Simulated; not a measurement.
The system is BeB2.

```
B Be
1.0
     2.92969    0.00000    0.00000
    -1.46485    2.53719    0.00000
     0.00000    0.00000    2.87733
B Be
2 1
Direct
  0.66667 0.33333 0.50000
  0.33333 0.66667 0.50000
  0.00000 0.00000 0.00000
```

The cell comes from a database or a generator and needn't be the stable form of this composition.

Program: an electronic-structure code. Alike in all runs: potentials or basis built-in PAW; no spin polarisation; cell as given; k mesh 6 × 6 × 5; smearing fermi-dirac 0.05 eV; the mesh is coarse, so values aren't converged. Hardware: 2 threads of Arm Neoverse V2, on a shared host.

Question: Order these runs on this cell by their wall time, lowest first.
A. task band structure; level PBEsol; cutoff (eV) 420; points for each segment of the path 14
B. task single point; level PBE0; cutoff (eV) 420
C. task band structure; level HSE06; cutoff (eV) 420; points for each segment of the path 4
D. task band structure; level r2SCAN; cutoff (eV) 500; points for each segment of the path 14

Answer: A (0.56 s), D (1.2 s), B (4.4 s), C (39 s).

Caveats: all runs use coarse meshes.
